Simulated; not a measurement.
Space group I4/mcm (No. 140). a = 5.734 Å, b = 5.734 Å, c = 8.336 Å, α = 90.00°, β = 90.00°, γ = 90.00°
| atom | site | symmetry | x | y | z |
| --- | --- | --- | --- | --- | --- |
| Sr | 4b | -42m | 0.0000 | 0.5000 | 0.2500 |
| Sn | 4c | 4/m.. | 0.0000 | 0.0000 | 0.0000 |
| O | 8h | m.2m | 0.8069 | 0.3069 | 0.0000 |
| O | 4a | 422 | 0.0000 | 0.0000 | 0.2500 |

Equation of state of this SrSnO₃ structure (not necessarily the ground state), with shape and atoms relaxed at each volume where symmetry leaves them free. Method: DFT PBE, scalar-relativistic, plane waves, PAW.

Plane waves to 420 eV, a k mesh through Γ of 8×8×8 on the computed 10-atom cell and Gaussian smearing (0.02 eV); no spin polarisation.

```csv
V (Å³/atom),E − E(largest V) (meV/atom),P (GPa),gap on mesh (eV)
12.060,58.63,23.53,2.97
12.471,8.06,16.10,2.60
12.882,-24.96,9.81,2.24
13.294,-43.10,4.50,1.90
13.705,-48.75,0.01,1.58
14.116,-43.79,-3.79,1.31
14.527,-29.92,-6.95,1.06
15.075,0.00,-10.40,0.78
```

Task: Fit a third-order Birch–Murnaghan equation to E(V).

Result: V0 = 13.71 Å³/atom, B0 = 137 GPa, B0' = 4.6.

Cost: 8 runs of about 18 core-minutes in all, on Arm Neoverse V1 (shared hosts).